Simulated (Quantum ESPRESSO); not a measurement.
Runs of Quantum ESPRESSO 7.5 on TaS2. It takes space group P6_3/mmc (No. 194, hexagonal). Conventional cell: a = 3.314 Å, b = 3.314 Å, c = 12.097 Å, α = 90.00°, β = 90.00°, γ = 120.00°. Around Ta (site symmetry -6m2) lie 6 S at 2.47 Å. Around S (site symmetry 3m) lie 3 Ta at 2.47 Å. 

```tsv
level	U	gap on the mesh (eV)	pressure (GPa)	moment (μB)	largest force (eV/Å)
LDA+U	Ta d U = 6 eV	none	-5.8	0.00	0.53
LDA+U	Ta d U = 8 eV	0.52	-5.6	0.00	0.54
LDA+U	Ta d U = 4 eV	none	-6.1	0.00	0.55
LDA+U	Ta d U = 3 eV	none	-6.0	0.00	(b)
LDA+U	Ta d U = 5 eV	none	-5.6	0.00	0.49
LDA+U	Ta d U = 1 eV	none	-5.6	0.00	0.46
LDA	-	none	-4.9	0.00	0.39
LDA+U	Ta d U = 2 eV	none	-6.0	0.00	(a)
```

Alike in all rows: task single point; potentials or basis PseudoDojo 0.4.1 SR LDA standard; spin collinear, antiferromagnetic start; cell as given; k mesh 7 × 7 × 2; cutoff (eV) 789; smearing gaussian 0.05 eV.

**Question.** Estimate the missing entries.

**Answer.** (a) 0.47; (b) 0.58.

Caveats: spin-orbit coupling is left out, which moves the levels of the heavy elements (some runs); an odd mesh through Γ misses points on the zone boundary, where band edges often lie (some runs).

A k mesh can miss the band edges, and the runs leave out spin-orbit coupling on Ta.

A gap of «none» marks a metal or a gap under the smearing width.

Wall times with 6 atoms in the input: LDA single point, 71 s; LDA+U single point (7 runs), 74 s to 2.1 min each. They ran on 2 MPI ranks of Arm Neoverse V1. Launch command of the longest: `OMP_NUM_THREADS=1 mpirun -n 2 pw.x -nk 2 -in pw.in > pw.out`. The times give a sense of scale, and aren't a controlled comparison. The hosts were shared with other jobs, which can slow a run.
